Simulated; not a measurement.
## TaN: pressure as volume scale varies

Periodic Kohn-Sham DFT of a crystal at fixed atoms, scaled to volume_scale times the given cell; pressure positive in compression, energy less spherical unpolarised free atoms, largest_vzz the field gradient of largest size among the nuclei. The results are calculated, by an electronic-structure code.

The cell before it is scaled or strained (space group P6_3/mmc, No. 194):
```
TaN
1.0
      3.0480     0.0000     0.0000
     -1.5240     2.6396     0.0000
      0.0000     0.0000     4.9180
Ta N
2 2
Direct
  0.00000 0.00000 0.00000
  0.00000 0.00000 0.50000
  0.33333 0.66667 0.25000
  0.66667 0.33333 0.75000
```

Settings of every row: method all-electron PAW; functional PBE; relativity scalar; k mesh 9x9x5; filling fermi-dirac; smearing width 0.01 eV; nucleus gaussian.

Atom start moment: 0 on all atoms.

Limits: all rows lie far from zero pressure; cell far from its zero-pressure volume; field gradient without spin-orbit coupling on heavy atoms; no gap: field gradients move with the k mesh; no spin-orbit coupling on heavy atoms.

```csv
row,volume scale,V (Å³/atom),pressure (GPa),largest V_zz (1e21 V/m^2)
1,0.94,9.298,95.934,-18.434
2,0.96,9.496,82.502,-19.016
3,0.98,9.694,70.285,-19.537
4,0.99,9.793,64.594,-19.779
5,1,9.892,59.164,-20.005
6,1.01,9.991,53.982,-20.228
7,1.02,10.09,?,?
8,1.04,10.288,39.822,-20.831
9,1.06,10.485,31.434,-21.193
```

Question: what pressure should row 7 give?

Worked fit of pressure. Take u = (V_r/V)^(2/3) − 1 with V_r = 9.8425 Å³ an atom, which is twice the finite (Eulerian) strain; such expansions in the strain, on which the Birch-Murnaghan equation of state is built, carry the rest volume and the bulk modulus. The shown rows have u = 0.03867, 0.02418, 0.01019, 0.00337, -0.00334, -0.00993, -0.02908, -0.04128. Least squares give pressure = 61.8472 + 809.355 × u + 1815.33 × u² + 1322 × u³ GPa; a parabola predicts inner rows, each left out in turn, worse (root mean square 0.021 against 0.0084 GPa). The rows lie off it by -0.002, 0.005, 0.001, -0.001, 0.000, -0.006, 0.008, -0.003 (root mean square 0.0042 GPa). The withheld row has u = -0.01642, so the fit gives 61.8472 + 809.355 × (-0.01642) + 1815.33 × (-0.01642)² + 1322 × (-0.01642)³ = 49.041 GPa.

The calculation gave 49.038 GPa. The fit lies 0.003 GPa (0.0047 % of the column's range) above it; its largest miss of a shown row is 0.008 GPa.

The other values of row 7: largest V_zz -20.436 1e21 V/m^2.

Timing: 9 timed runs behind this (inputs of 4 atoms) took 20 to 36 s of wall time each (median 21 s), on one thread of various Arm Neoverse and Intel Xeon processors. Launch command: `dft run input.yaml --threads 1 --pin off --max-ram 4096MiB --backend cpu --events-out ev --progress --plain --runs-dir out`. The hosts were shared with other jobs. The program was a development build.
